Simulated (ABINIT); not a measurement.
Runs of ABINIT 10.8.3 (patched build) on SrO. It takes space group Fm-3m (No. 225, cubic). Conventional cell: a = 5.133 Å, b = 5.133 Å, c = 5.133 Å, α = 90.00°, β = 90.00°, γ = 90.00°. Sr (site symmetry m-3m) is surrounded by 6 O at 2.57 Å. O (site symmetry m-3m) has 6 Sr at 2.57 Å as nearest neighbours. 

```tsv
task	level	potentials or basis	spin	cell	cutoff (eV)	fine-grid cutoff	cell freedom (optcell)	cutoff smearing ecutsm (Ha)	optimiser (ionmov)	force stop (Ha/bohr)	gap on the mesh (eV)	pressure (GPa)	V0 of scaled cells (Å³/atom)	B0 (GPa)
band structure	PBE	JTH PAW PBE v2.0	SOC, no magnetisation	as given	626	1224.51 eV	-	-	-	-	3.35	3.0	-	-
band structure	r2SCAN	JTH PAW PBE v2.0	off	as given	762	1360.57 eV	-	-	-	-	3.85	1.1	-	-
band structure	TB-mBJ	JTH PAW PBE v2.0	off	as given	762	1360.57 eV	-	-	-	-	5.12	-	-	-
band structure	SCAN	JTH PAW PBE v2.0	off	as given	762	1360.57 eV	-	-	-	-	3.84	(b)	-	-
relaxation of cell and atoms	PBE	JTH PAW PBE v2.0	off	relaxed to 30 GPa	626	1224.51 eV	2	0.5	2	0.0002	3.10	30.0	-	-
relaxation of cell and atoms	PBE	JTH PAW PBE v2.0	off	relaxed to 10 GPa	626	1224.51 eV	2	0.5	2	0.0002	3.33	10.0	-	-
band structure	PBE	JTH PAW PBE v2.0	off	as given	762	1360.57 eV	-	-	-	-	3.37	2.9	-	-
equation of state	PBE	SG15 NC PBE v1.2	off	as given	1143	-	-	-	-	-	-	-	17.51	86
band structure	revPBE	JTH PAW PBE v2.0	off	as given	762	1360.57 eV	-	-	-	-	3.46	5.2	-	-
band structure	PBE	JTH PAW PBE v2.0	off	as given	626	1224.51 eV	-	-	-	-	3.37	3.0	-	-
band structure	LDA	JTH PAW PBE v2.0	off	as given	762	1360.57 eV	-	-	-	-	3.21	-4.2	-	-
equation of state	PBE	PseudoDojo NC SR PBE v0.4.1 standard	off	as given	1143	-	-	-	-	-	-	-	17.49	(a)
```

Alike in all rows: k mesh 9 × 9 × 9; smearing fermi-dirac 0.05 eV.

**Question.** Fill in the values left out.

**Answer.** (a) 85; (b) 1.0.

Caveats: the PAW data sets were made with another functional, which shifts forces and pressure a little (some runs); an odd mesh through Γ misses points on the zone boundary, where band edges often lie (some runs); pressures at fixed basis lie under the slope of the energies (some runs); the constant c of TB-mBJ comes from the pseudo density here, which moves gaps by up to 0.3 eV between sets of potentials (some runs); the volume moved by over 15 % (some runs).

A k mesh can miss the band edges, and rows without SOC leave out spin-orbit coupling on Sr.

Time and hardware: 12 timed runs behind this (inputs of 2 atoms) took 58 s to 7.9 min of wall time each (median 2.7 min), on one thread of Arm Neoverse V1 or Arm Neoverse V2. For example: PBE cell relaxation (2 runs), 62 to 75 s each; LDA band structure, 81 s; revPBE band structure, 83 s; PBE band structure with spin-orbit coupling, 4.4 min; SCAN band structure, 5 min; TB-mBJ band structure, 7.9 min. Launch command: `abinit run.abi > log 2>&1`. This isn't a like-for-like benchmark. The hosts were shared with other jobs, which can slow a run.
